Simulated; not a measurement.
**Relaxing ZnNi**

Level of theory: DFT PBEsol, scalar-relativistic, plane waves, PAW. Settings: 420 eV cutoff, 16×16×14 k-mesh, Gaussian smearing of 0.10 eV, no spin polarisation.

What was changed: relaxed at 10 GPa.

Other phases may be more stable at this pressure.

Command:

```bash
dft run input.yaml --threads 1 --pin off --max-ram 2560MiB --backend cpu --events-out ev --progress --plain --runs-dir out
```

Input:

```yaml
crystal:
  lattice:
    - [2.6222985195, 0.0, 0.0]
    - [0.0, 2.6222985195, 0.0]
    - [0.0, 0.0, 3.165145246]
  atoms:
    - { symbol: Zn, position: [0.5, 0.5, 0.5] }
    - { symbol: Ni, position: [0.0, 0.0, 0.0] }
basis:
  ecutwfc: 420
kpoints:
  mp_grid: { grid: [16, 16, 14] }
hamiltonian:
  xc: pbesol
scf:
  occupations: { method: gaussian, width: 0.1 }
output:
  forces: true
  stress: true
  eigenvalues: true
relax:
  adjacent_minimum: "off"
  f_tol: 0.008
  max_steps: 50
  cell: { stress_tol: 0.08, p_target: 10.0 }
```

F is the free energy. Steps run on the plane waves of an earlier cell, but the last one, and at times one on the way, on a freshly chosen basis, so a repeated geometry can differ a little in energy. The relaxation lowers the enthalpy F + PV at the target pressure, so F itself can rise.

Steps:

```
step F − F(1) (eV) largest force component (eV/Å) V (Å³/atom) P (GPa)
   1         0.0000                           0.000       10.882    10.23
   2        -0.0008                           0.000       10.889    10.10
   3        -0.0014                           0.000       10.894    10.00
   4        -0.0014                           0.000       10.894    10.00
```

Relaxed structure:

```
CELL_PARAMETERS angstrom
2.62325 0.00000 0.00000
0.00000 2.62325 0.00000
0.00000 0.00000 3.16612
ATOMIC_POSITIONS crystal
Zn 0.50000 0.50000 0.50000
Ni 0.00000 0.00000 0.00000
```

Symmetry: P4/mmm, No. 123, tetragonal system. Conventional cell: a = 2.623 Å, b = 2.623 Å, c = 3.166 Å, α = 90.00°, β = 90.00°, γ = 90.00°. Zn (site symmetry 4/mmm) is surrounded by 8 Ni at 2.44 Å and 4 Zn at 2.62 Å. Around Ni (site symmetry 4/mmm) lie 8 Zn at 2.44 Å and 4 Ni at 2.62 Å.

The run converged. It took 34 s on 1 thread of Arm Neoverse V2, with other jobs on the host, peak memory 0.44 GiB.